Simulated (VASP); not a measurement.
# TiSi (Amm2) in VASP: further runs

One crystal, TiSi, is run at these levels: TB-mBJ, r2SCAN; tasks: band structure, equation of state.

All numbers are computed with VASP 6.6.1; they aren't measurements. Logs are shortened: lines on timing, memory, paths and dates and some standing lists are left out, and cuts for length are marked.

## (1) Starting point

Symmetry: Amm2, No. 38, orthorhombic system. Conventional cell: a = 3.799 Å, b = 3.613 Å, c = 4.279 Å, α = 90.00°, β = 90.00°, γ = 90.00°. Ti (site symmetry mm2) is surrounded by 8 Si at 2.62 to 2.90 Å and 4 Ti at 2.80 Å. Around Si (site symmetry mm2) lie 8 Ti at 2.62 to 2.90 Å and 4 Si at 2.80 Å.

The cell comes from a database or a generator and needn't be the stable form of this composition.

## (2) Band structure, TB-mBJ

Input file POSCAR:

```
TiSi
1.0
    3.7989490000      0.0000000000      0.0000000000
    0.0000000000      1.8066970000      2.1394810000
    0.0000000000     -1.8066970000      2.1394810000
Ti Si
1 1
Direct
    0.0000000000      0.0448360000      0.0448360000
    0.5000000000      0.5566640000      0.5566640000
```

Input file INCAR.step1:

```
SYSTEM = TiSi
PREC = Accurate
ENCUT = 520
EDIFF = 1E-5
ISMEAR = -1
SIGMA = 0.05
LREAL = .FALSE.
LASPH = .TRUE.
NELM = 80
ALGO = Normal
ISIF = 2
LWAVE = .TRUE.
LCHARG = .FALSE.
LMAXMIX = 4
NBANDS = 15
GGA = PE
```

Input file INCAR.step2:

```
SYSTEM = TiSi
PREC = Accurate
ENCUT = 520
EDIFF = 1E-7
ISMEAR = -1
SIGMA = 0.05
LREAL = .FALSE.
LASPH = .TRUE.
NELM = 80
ALGO = Normal
ISIF = 2
LWAVE = .FALSE.
LCHARG = .FALSE.
LMAXMIX = 4
METAGGA = MBJ
NBANDS = 15
ISTART = 1
```

Input file KPOINTS:

```
Automatic mesh
0
G
  7 10 10
  0 0 0
```

Input file KPOINTS_OPT:

```
path GXSRAZGYX1A1TY,ZT
20
line-mode
reciprocal
 0.0000000000  0.0000000000  0.0000000000  G
 0.0000000000  0.4282763720 -0.4282763720  X

 0.0000000000  0.4282763720 -0.4282763720  X
 0.0000000000  0.0000000000 -0.5000000000  S

 0.0000000000  0.0000000000 -0.5000000000  S
-0.5000000000  0.0000000000 -0.5000000000  R

-0.5000000000  0.0000000000 -0.5000000000  R
-0.5000000000  0.4282763720 -0.4282763720  A

-0.5000000000  0.4282763720 -0.4282763720  A
-0.5000000000  0.0000000000  0.0000000000  Z

-0.5000000000  0.0000000000  0.0000000000  Z
 0.0000000000  0.0000000000  0.0000000000  G

 0.0000000000  0.0000000000  0.0000000000  G
 0.0000000000 -0.5000000000 -0.5000000000  Y

 0.0000000000 -0.5000000000 -0.5000000000  Y
 0.0000000000 -0.4282763720 -0.5717236280  X1

 0.0000000000 -0.4282763720 -0.5717236280  X1
-0.5000000000 -0.4282763720 -0.5717236280  A1

-0.5000000000 -0.4282763720 -0.5717236280  A1
-0.5000000000 -0.5000000000 -0.5000000000  T

-0.5000000000 -0.5000000000 -0.5000000000  T
 0.0000000000 -0.5000000000 -0.5000000000  Y

-0.5000000000  0.0000000000  0.0000000000  Z
-0.5000000000 -0.5000000000 -0.5000000000  T
```

Potentials or basis: VASP PAW PBE potentials, release 64 (Ti_sv, Si).

Run with:

```sh
$ cat potpaw_PBE.64/Ti_sv/POTCAR potpaw_PBE.64/Si/POTCAR > POTCAR
$ cp INCAR.step1 INCAR
$ mpirun -np 1 vasp_std > vasp.out
$ cp INCAR.step2 INCAR
$ mpirun -np 1 vasp_std > vasp.out
```

OUTCAR:

```text
SYSTEM = TiSi
   PREC = Accurate
   ENCUT = 520
   EDIFF = 1E-7
   ISMEAR = -1
   LREAL = .FALSE.
   LASPH = .TRUE.
   NELM = 80
   ISIF = 2
   METAGGA = MBJ
   ISTART = 1

 ion  position               nearest neighbor table
   1  0.000  0.045  0.045-   2 2.62   2 2.62   2 2.62   2 2.62   2 2.82   2 2.82   2 2.90   2 2.90

   2  0.500  0.557  0.557-   1 2.62   1 2.62   1 2.62   1 2.62   1 2.82   1 2.82   1 2.90   1 2.90

  LATTYP: Found a base centered orthorhombic cell.
 ALAT       =     3.6133940000
 B/A-ratio  =     1.1841946934
 C/A-ratio  =     1.0513519976

  Lattice vectors:

 A1 = (   0.0000000000,   1.8066970000,  -2.1394810000)
 A2 = (   0.0000000000,   1.8066970000,   2.1394810000)
 A3 = (   3.7989490000,   0.0000000000,   0.0000000000)

Analysis of symmetry for initial positions (statically):
=====================================================================
 Subroutine PRICEL returns:
 Original cell was already a primitive cell.

 Routine SETGRP: Setting up the symmetry group for a
 base centered orthorhombic supercell.

 Subroutine GETGRP returns: Found  4 space group operations
 (whereof  4 operations were pure point group operations)
 out of a pool of  8 trial point group operations.

The static configuration has the point symmetry C_2v.

Analysis of symmetry for dynamics (positions and initial velocities):
=====================================================================
 Subroutine PRICEL returns:
 Original cell was already a primitive cell.

 Routine SETGRP: Setting up the symmetry group for a
 base centered orthorhombic supercell.

 Subroutine GETGRP returns: Found  4 space group operations
 (whereof  4 operations were pure point group operations)
 out of a pool of  8 trial point group operations.

The dynamic configuration has the point symmetry C_2v.

 Subroutine INISYM returns: Found  4 space group operations
 (whereof  4 operations are pure point group operations),
 and found     1 'primitive' translations

----------------------------------------------------------------------------------------

                                     Primitive cell

  volume of cell :      29.3689

  direct lattice vectors                    reciprocal lattice vectors
     3.798949000  0.000000000  0.000000000     0.263230699  0.000000000  0.000000000
     0.000000000  1.806697000  2.139481000     0.000000000  0.276748121  0.233701538
     0.000000000 -1.806697000  2.139481000     0.000000000 -0.276748121  0.233701538

  length of vectors
     3.798949000  2.800273736  2.800273736     0.263230699  0.362223593  0.362223593

  position of ions in fractional coordinates (direct lattice)
     0.000000000  0.044836000  0.044836000
     0.500000000  0.556664000  0.556664000

  ion indices of the primitive-cell ions
   primitive index   ion index
                 1           1
                 2           2

----------------------------------------------------------------------------------------

 KPOINTS: Automatic mesh

Automatic generation of k-mesh.
 Grid dimensions read from file:
 generate k-points for:    7   10   10

 Generating k-lattice:

  Cartesian coordinates                     Fractional coordinates (reciprocal lattice)
     0.037604386  0.000000000  0.000000000     0.142857143  0.000000000  0.000000000
     0.000000000  0.027674812  0.023370154     0.000000000  0.100000000  0.000000000
     0.000000000 -0.027674812  0.023370154     0.000000000  0.000000000  0.100000000

  Length of vectors
     0.037604386  0.036222359  0.036222359

  Shift w.r.t. Gamma in fractional coordinates (k-lattice)
     0.000000000  0.000000000  0.000000000

 Subroutine IBZKPT returns following result:
 ===========================================

 Found    124 irreducible k-points:

 Following reciprocal coordinates:
            Coordinates               Weight
  0.000000  0.000000  0.000000      1.000000
  0.142857  0.000000  0.000000      2.000000
  0.285714  0.000000  0.000000      2.000000
  0.428571  0.000000  0.000000      2.000000
[... 47 lines left out ...]
  band No.  band energies     occupation
      1     -47.1374      2.00000
      2     -23.4837      2.00000
      3     -23.0711      2.00000
      4     -22.9700      2.00000
      5      -1.8737      2.00000
      6       7.4885      2.00000
      7       8.1340      2.00000
      8       8.5343      2.00000
      9      11.2530      0.00000
     10      12.0465      0.00000
     11      12.5669      0.00000
     12      14.9296      0.00000
     13      15.8950      0.00000
     14      16.2274      0.00000
     15      18.6380      0.00000

 k-point     2 :       0.1429    0.0000    0.0000
  band No.  band energies     occupation
      1     -47.1371      2.00000
      2     -23.4917      2.00000
      3     -23.0707      2.00000
      4     -22.9697      2.00000
      5      -1.6900      2.00000
      6       6.2681      2.00000
      7       8.5817      2.00000
      8       9.0141      2.00000
      9      10.9847      0.00000
     10      11.9128      0.00000
     11      12.5860      0.00000
     12      15.4750      0.00000
     13      16.2180      0.00000
     14      16.8713      0.00000
     15      18.3144      0.00000

 k-point     3 :       0.2857    0.0000    0.0000
  band No.  band energies     occupation
      1     -47.1363      2.00000
      2     -23.5096      2.00000
      3     -23.0698      2.00000
      4     -22.9689      2.00000
      5      -1.2051      2.00000
      6       4.7553      2.00000
      7       8.6931      2.00000
      8       9.7725      0.50445
      9      10.5247      0.00000
     10      11.6549      0.00000
     11      12.6268      0.00000
     12      16.6926      0.00000
     13      16.9648      0.00000
     14      17.6787      0.00000
     15      18.2743      0.00000
[... 343 lines left out ...]
 k-point    23 :       0.2857    0.5000    0.0000
  band No.  band energies     occupation
      1     -47.0685      2.00000
      2     -23.5483      2.00000
      3     -23.4339      2.00000
      4     -22.9850      2.00000
      5       1.9351      2.00000
      6       4.3044      2.00000
      7       7.0678      2.00000
      8       8.6168      2.00000
      9      11.5795      0.00000
     10      11.6504      0.00000
     11      11.8565      0.00000
     12      13.4706      0.00000
     13      15.4479      0.00000
     14      17.5587      0.00000
     15      19.3232      0.00000

 k-point    24 :       0.4286    0.5000    0.0000
  band No.  band energies     occupation
      1     -47.0680      2.00000
      2     -23.5459      2.00000
      3     -23.4444      2.00000
      4     -22.9844      2.00000
      5       1.8377      2.00000
      6       4.9044      2.00000
      7       7.1804      2.00000
      8       8.2325      2.00000
      9      11.1886      0.00000
     10      11.5044      0.00000
     11      11.6573      0.00000
     12      13.0105      0.00000
     13      15.4500      0.00000
     14      17.1305      0.00000
     15      20.8657      0.00000

 [... further k-points ...]

------------------------ aborting loop because EDIFF is reached ----------------------------------------

  FORCE on cell =-STRESS in cart. coord.  units (eV):
  Direction    XX          YY          ZZ          XY          YZ          ZX
  --------------------------------------------------------------------------------------
  -------------------------------------------------------------------------------------
  Total      -43.1549197    -42.3761821    -41.5423890      0.0000000      0.0000000      0.0000000
  in kB    -2354.2559635  -2311.7730256  -2266.2866171      0.0000000      0.0000000      0.0000000
  external PRESSURE =   -2310.7718688 kB  Pullay stress =       0.0000000 kB

 VOLUME and BASIS-vectors are now :
 -----------------------------------------------------------------------------
  energy-cutoff  :      520.00
  volume of cell :       29.37
      direct lattice vectors                 reciprocal lattice vectors
     3.798949000  0.000000000  0.000000000     0.263230699  0.000000000  0.000000000
     0.000000000  1.806697000  2.139481000     0.000000000  0.276748121  0.233701538
     0.000000000 -1.806697000  2.139481000     0.000000000 -0.276748121  0.233701538

 POSITION                                       TOTAL-FORCE (eV/Angst)
 -----------------------------------------------------------------------------------
      0.00000      0.00000      0.19185         0.000000      0.000000     -0.005911
      1.89947      0.00000      2.38194         0.000000      0.000000      0.005911
 -----------------------------------------------------------------------------------
    total drift:                               -0.000000      0.000000      0.101310

  FREE ENERGIE OF THE ION-ELECTRON SYSTEM (eV)
  ---------------------------------------------------
  free  energy   TOTEN  =        74.8134490456 eV

  energy  without entropy=       74.8230364390  energy(sigma->0) =       74.81824274
```

Wall time 2.2 min (1 thread of Intel Xeon Platinum 8375C at 2.90GHz (Ice Lake), shared host); peak memory 0.22 GiB.

Results:

* Band gap along the path: none (metal or under the smearing width)

Levels at the corners of the path, in eV from the Fermi level:
| point | band 4 | band 5 | band 6 | band 7 | band 8 | band 9 | band 10 | band 11 | band 12 | band 13 |
| --- | --- | --- | --- | --- | --- | --- | --- | --- | --- | --- |
| Γ | -32.69 | -11.59 | -2.23 | -1.58 | -1.18 | 1.53 | 2.33 | 2.85 | 5.21 | 6.18 |
| X | -33.08 | -5.89 | -3.60 | -2.78 | -0.79 | -0.60 | 0.04 | 3.40 | 3.43 | 3.85 |
| X | -33.08 | -5.89 | -3.60 | -2.78 | -0.79 | -0.60 | 0.04 | 3.40 | 3.43 | 3.85 |
| S | -32.70 | -7.60 | -6.17 | -2.85 | -0.92 | 1.78 | 2.22 | 3.96 | 5.19 | 5.75 |
| S | -32.70 | -7.60 | -6.17 | -2.85 | -0.92 | 1.78 | 2.22 | 3.96 | 5.19 | 5.75 |
| R | -32.70 | -7.89 | -4.70 | -2.52 | -1.58 | 1.40 | 1.77 | 1.95 | 3.23 | 5.73 |
| R | -32.70 | -7.89 | -4.70 | -2.52 | -1.58 | 1.40 | 1.77 | 1.95 | 3.23 | 5.73 |
| A | -33.11 | -4.86 | -4.61 | -3.57 | -1.94 | 1.97 | 2.02 | 2.74 | 4.07 | 4.64 |
| A | -33.11 | -4.86 | -4.61 | -3.57 | -1.94 | 1.97 | 2.02 | 2.74 | 4.07 | 4.64 |
| Z | -32.69 | -10.32 | -6.20 | -0.92 | 0.48 | 0.53 | 1.74 | 2.95 | 7.40 | 8.09 |
| Z | -32.69 | -10.32 | -6.20 | -0.92 | 0.48 | 0.53 | 1.74 | 2.95 | 7.40 | 8.09 |
| Γ | -32.69 | -11.59 | -2.23 | -1.58 | -1.18 | 1.53 | 2.33 | 2.85 | 5.21 | 6.18 |
| Γ | -32.69 | -11.59 | -2.23 | -1.58 | -1.18 | 1.53 | 2.33 | 2.85 | 5.21 | 6.18 |
| Y | -33.08 | -5.81 | -3.75 | -1.37 | -1.11 | -0.76 | -0.27 | 2.95 | 3.05 | 3.75 |
| Y | -33.08 | -5.81 | -3.75 | -1.37 | -1.11 | -0.76 | -0.27 | 2.95 | 3.05 | 3.75 |
| X1 | -33.08 | -5.89 | -3.60 | -2.78 | -0.79 | -0.60 | 0.04 | 3.40 | 3.43 | 3.85 |
| X1 | -33.08 | -5.89 | -3.60 | -2.78 | -0.79 | -0.60 | 0.04 | 3.40 | 3.43 | 3.85 |
| A1 | -33.11 | -4.86 | -4.61 | -3.57 | -1.94 | 1.97 | 2.02 | 2.74 | 4.07 | 4.64 |
| A1 | -33.11 | -4.86 | -4.61 | -3.57 | -1.94 | 1.97 | 2.02 | 2.74 | 4.07 | 4.64 |
| T | -33.10 | -4.83 | -3.72 | -3.30 | -3.25 | 2.03 | 2.88 | 3.14 | 3.75 | 4.03 |
| T | -33.10 | -4.83 | -3.72 | -3.30 | -3.25 | 2.03 | 2.88 | 3.14 | 3.75 | 4.03 |
| Y | -33.08 | -5.81 | -3.75 | -1.37 | -1.11 | -0.76 | -0.27 | 2.95 | 3.05 | 3.75 |
| Z | -32.69 | -10.32 | -6.20 | -0.92 | 0.48 | 0.53 | 1.74 | 2.95 | 7.40 | 8.09 |
| T | -33.10 | -4.83 | -3.72 | -3.30 | -3.25 | 2.03 | 2.88 | 3.14 | 3.75 | 4.03 |

Caveat: the PAW data sets were made with another functional, which shifts forces and pressure a little.

## (3) Equation of state, r2SCAN, 13.83 Å³/atom (a relaxed cell with its volume scaled by 0.96)

Input file INCAR:

```
PREC = Accurate
ENCUT = 520
EDIFF = 1E-6
ISMEAR = -1
SIGMA = 0.05
LREAL = F
LASPH = T
NELM = 80
ALGO = Normal
ISIF = 2
LWAVE = F
LCHARG = F
METAGGA = R2SCAN
LMIXTAU = T
```

Input file KPOINTS:

```
regular mesh
0
Gamma
  6 8 8
```

Input file POSCAR:

```
TiSi                                    
1.0
    3.7698500271      0.0000000000      0.0000000000
    0.0000000000      1.8087329937      2.0279838529
    0.0000000000     -1.8087329937      2.0279838529
  Ti              Si            
     1     1
Direct
     0.0000000000000000    0.0504946569190785    0.0504946569190785
     0.5000000000000000    0.5510053430809159    0.5510053430809159
```

Potentials or basis: VASP PAW PBE potentials, release 64 (Ti_sv, Si).

Run with:

```sh
$ cat potpaw_PBE.64/Ti_sv/POTCAR potpaw_PBE.64/Si/POTCAR > POTCAR
$ mpirun -np 1 vasp_std > vasp.out
```

Wall time 39 s (1 thread of Intel Xeon 6975P-C (Granite Rapids), shared host); peak memory 0.16 GiB.

It converged, with:

* Free energy: -22.7609 eV
* Pressure: 6.3 GPa
* Largest force: 0.004 eV/Å
* Band gap on the k mesh: none (metal or under the smearing width)

Caveat: the PAW data sets were made with another functional, which shifts forces and pressure a little.

## (4) Equation of state, r2SCAN, 14.12 Å³/atom (a relaxed cell with its volume scaled by 0.98)

INCAR is that of step 3.

KPOINTS is that of step 3.

Input file POSCAR:

```
TiSi                                    
1.0
    3.7958498144      0.0000000000      0.0000000000
    0.0000000000      1.8212074085      2.0419703904
    0.0000000000     -1.8212074085      2.0419703904
  Ti              Si            
     1     1
Direct
     0.0000000000000000    0.0504946569190785    0.0504946569190785
     0.5000000000000000    0.5510053430809159    0.5510053430809159
```

Run with:

```sh
$ cat potpaw_PBE.64/Ti_sv/POTCAR potpaw_PBE.64/Si/POTCAR > POTCAR
$ mpirun -np 1 vasp_std > vasp.out
```

Wall time 40 s (1 thread of Intel Xeon 6975P-C (Granite Rapids), shared host); peak memory 0.16 GiB.

Results (log left out):

| Property | Result |
| --- | --- |
| Free energy | -22.7778 eV |
| Pressure | 3.0 GPa |
| Largest force | 0.003 eV/Å |
| Band gap on the k mesh | none (metal or under the smearing width) |

Caveat: the PAW data sets were made with another functional, which shifts forces and pressure a little.

## (5) Equation of state, r2SCAN, 14.40 Å³/atom

INCAR is that of step 4.

KPOINTS is that of step 4.

Input file POSCAR:

```
TiSi                                    
1.0
    3.8214982263      0.0000000000      0.0000000000
    0.0000000000      1.8335132373      2.0557679062
    0.0000000000     -1.8335132373      2.0557679062
  Ti              Si            
     1     1
Direct
     0.0000000000000000    0.0504946569190785    0.0504946569190785
     0.5000000000000000    0.5510053430809159    0.5510053430809159
```

Run with:

```sh
$ cat potpaw_PBE.64/Ti_sv/POTCAR potpaw_PBE.64/Si/POTCAR > POTCAR
$ mpirun -np 1 vasp_std > vasp.out
```

Wall time 38 s (1 thread of Intel Xeon 6975P-C (Granite Rapids), shared host); peak memory 0.16 GiB.

The run converged. Its results:

- Free energy: -22.7834 eV
- Pressure: 0.0 GPa
- Largest force: 0.003 eV/Å
- Band gap on the k mesh: none (metal or under the smearing width)

Caveat: the PAW data sets were made with another functional, which shifts forces and pressure a little.

## (6) Equation of state, r2SCAN, 14.69 Å³/atom (a relaxed cell with its volume scaled by 1.02)

INCAR is that of step 5.

KPOINTS is that of step 5.

Input file POSCAR:

```
TiSi                                    
1.0
    3.8468068992      0.0000000000      0.0000000000
    0.0000000000      1.8456560629      2.0693826600
    0.0000000000     -1.8456560629      2.0693826600
  Ti              Si            
     1     1
Direct
     0.0000000000000000    0.0504946569190785    0.0504946569190785
     0.5000000000000000    0.5510053430809159    0.5510053430809159
```

Potentials or basis: VASP PAW PBE potentials, release 64 (Ti_sv, Si).

Run with:

```sh
$ cat potpaw_PBE.64/Ti_sv/POTCAR potpaw_PBE.64/Si/POTCAR > POTCAR
$ mpirun -np 1 vasp_std > vasp.out
```

It took 58 s on 1 thread of Intel Xeon 6975P-C (Granite Rapids), shared host; peak memory 0.18 GiB.

The run converged. Its results:

```yaml
Free_energy: -22.7786 eV
Pressure: -2.7 GPa
Band_gap_on_the_k_mesh: none (metal or under the smearing width)
```

Caveat: the PAW data sets were made with another functional, which shifts forces and pressure a little.

## (7) Equation of state, r2SCAN, 14.98 Å³/atom (a relaxed cell with its volume scaled by 1.04)

INCAR is that of step 6.

KPOINTS is that of step 6.

Input file POSCAR:

```
TiSi                                    
1.0
    3.8717868647      0.0000000000      0.0000000000
    0.0000000000      1.8576411784      2.0828205863
    0.0000000000     -1.8576411784      2.0828205863
  Ti              Si            
     1     1
Direct
     0.0000000000000000    0.0504946569190785    0.0504946569190785
     0.5000000000000000    0.5510053430809159    0.5510053430809159
```

Run with:

```sh
$ cat potpaw_PBE.64/Ti_sv/POTCAR potpaw_PBE.64/Si/POTCAR > POTCAR
$ mpirun -np 1 vasp_std > vasp.out
```

It took 60 s on 1 thread of Intel Xeon 6975P-C (Granite Rapids), shared host; peak memory 0.17 GiB.

Results (log left out):

```
Free energy            : -22.7645 eV
Pressure               : -5.2 GPa
Band gap on the k mesh : none (metal or under the smearing width)
```

Caveat: the PAW data sets were made with another functional, which shifts forces and pressure a little.

## (8) Equation of state, r2SCAN

This run uses another cell than the first one, of 14.40 Å³/atom, 0.981 times its volume.

Potentials or basis: VASP PAW PBE potentials, release 64 (Ti_sv, Si).

No new run: the results of the series are fitted here.

Results:

- Equilibrium volume: 14.41 Å³/atom
- Bulk modulus at fixed shape and positions: 143 GPa
- Pressure derivative of the bulk modulus: 4.1 (rough: it moves with the points fitted)

Energy against volume, from the lowest point:
```csv
volume (Å³/atom),energy (meV/atom)
13.828,11.27
14.116,2.78
14.404,0.00
14.692,2.40
14.980,9.45
```

Caveat: the cell was scaled at fixed shape and fractional positions, which overstates the stiffness of a crystal with free parameters, most of all of layers and chains; the PAW data sets were made with another functional, which shifts forces and pressure a little.

## (9) For comparison

An earlier run on the cell as given: functional PBEsol; potentials or basis VASP PAW PBE potentials, release 64 (Ti_sv, Si); cutoff 520 eV; k mesh 7 × 10 × 10; occupations fermi-dirac, width 0.05 eV; no spin polarisation.

* Pressure: -4.4 GPa
* Largest force: 0.042 eV/Å
* Band gap on the k mesh: none (metal or under the smearing width)
